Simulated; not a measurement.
## What a change of settings does to a run on InRh

Structure from Materials Project entry mp-899 (possibly hypothetical), not relaxed further. The listed cell was then made from it by scaling, straining or moving an atom.

First run: DFT, r2SCAN, all-electron LAPW, scalar-relativistic.

Command: `dft run input.yaml --threads 1 --pin off --max-ram 2048MiB --backend cpu --events-out ev --progress --plain --runs-dir out` The run took about 60 s on 1 thread of a shared machine.

```yaml
crystal:
  lattice:
    - [3.20967535, 0.0, 0.0]
    - [0.0, 3.20967535, 0.0]
    - [0.0, 0.0, 3.20967535]
  atoms:
    - { symbol: In, position: [0.0, 0.0, 0.0] }
    - { symbol: Rh, position: [0.5, 0.5, 0.5093467397] }
kpoints:
  mp_grid: { grid: [11, 11, 11] }
scf:
  occupations: { method: fermi_dirac, width: 0.03 }
hamiltonian:
  xc: r2scan
  pseudopotentials: { kind: all_electron, lapw: { basis_error: 0.00025 } }
output:
  forces: true
  stress: true
  eigenvalues: true
```

Result: converged; pressure -0.74 GPa; largest force 0.179 eV/Å; no gap on the k mesh; 10 SCF iterations.

No spin–orbit coupling, which matters for the heavy atoms here.

The input is then changed:

```diff
@@ -11,4 +11,5 @@
 scf:
   occupations: { method: fermi_dirac, width: 0.03 }
+  mixing: { algorithm: msr1, beta: 0.05, ndim: 4 }
 hamiltonian:
   xc: r2scan
@@ -18,3 +19,5 @@
   stress: true
   eigenvalues: true
+basis:
+  xc_grid: 2
```

Problem. Predict the outcome of the changed run.

Solution. It converged; pressure -0.74 GPa; largest force 0.178 eV/Å; no gap on the k mesh; 14 SCF iterations.
